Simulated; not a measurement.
ZnH2SO5, one structure, two calculations

Cell: a structure deposited in the COD, its atoms then relaxed with PBE in this cell.

```cif
data_ZnH2SO5
_symmetry_space_group_name_H-M 'C2/c'
_symmetry_Int_Tables_number 15
_cell_length_a 6.9250
_cell_length_b 7.5910
_cell_length_c 7.5030
_cell_angle_alpha 90.000
_cell_angle_beta 116.248
_cell_angle_gamma 90.000
loop_
_atom_site_label
_atom_site_type_symbol
_atom_site_symmetry_multiplicity
_atom_site_Wyckoff_symbol
_atom_site_fract_x
_atom_site_fract_y
_atom_site_fract_z
Zn Zn 4 c 0.2500 0.2500 0.0000
H H 8 f 0.0882 0.0364 0.7056
S S 4 e 0.5000 0.0942 0.7500
O9 O 8 f 0.5129 0.2050 0.5932
O13 O 8 f 0.6971 0.9790 0.8376
O17 O 4 e 0.5000 0.6124 0.7500
```

One atom of each set is listed; the run and its k-mesh use a cell of 18 atoms with edges of 5.14, 5.14, 7.50 Å.

First run. All values are calculated (DFT, PBE, plane waves and PAW, scalar-relativistic, 420 eV cutoff, Γ-centred 5×5×4 k-points, Fermi–Dirac smearing 0.02 eV), not measured.

```tsv
site	V_zz (10²¹ V/m²)	η
Zn	2.16	0.94
H	2.98	0.06
S	-1.27	0.88
O9	14.16	0.18
O13	14.17	0.33
O17	9.38	0.88
```

Second run. The same atoms and settings, except that the functional is LDA.

Problem. What does the second run give?

Solution. 

```json
{"site": "Zn", "V_zz": "2.05", "η": "1.00", "change of V_zz": "-0.11"}
{"site": "H", "V_zz": "3.05", "η": "0.05", "change of V_zz": "+0.07"}
{"site": "S", "V_zz": "-1.27", "η": "0.88", "change of V_zz": "0.00"}
{"site": "O9", "V_zz": "13.78", "η": "0.18", "change of V_zz": "-0.38"}
{"site": "O13", "V_zz": "13.79", "η": "0.33", "change of V_zz": "-0.38"}
{"site": "O17", "V_zz": "8.54", "η": "0.85", "change of V_zz": "-0.84"}
```

The largest change of V_zz is on O17, from 9.38 to 8.54. In per cent, |V_zz| changes by -5 on Zn, +2 on H, 0 on S, -9 to -3 on O (all sites that start above 0.5).

The lattice is static: at room temperature water may turn and average the couplings of its hydrogen. The entry's hydrogen positions were far off; the other atoms hardly move on relaxation.
For the second run: At this cell the LDA pressure is -6 GPa, so with LDA the cell would shrink if it were relaxed. The largest force is 0.5 eV/Å, so the atoms aren't at the calculated equilibrium and relaxing them would move these values.

Of two timed runs behind this (inputs of 18 atoms), the shorter needed 43 s of wall time and the longer 3.8 min, on one thread of Arm Neoverse V1. Launch command: `dft run input.yaml --threads 1 --pin off --max-ram 3072MiB --backend cpu --events-out ev --progress --plain --runs-dir out`. The hosts were shared with other jobs. The program was a development build.
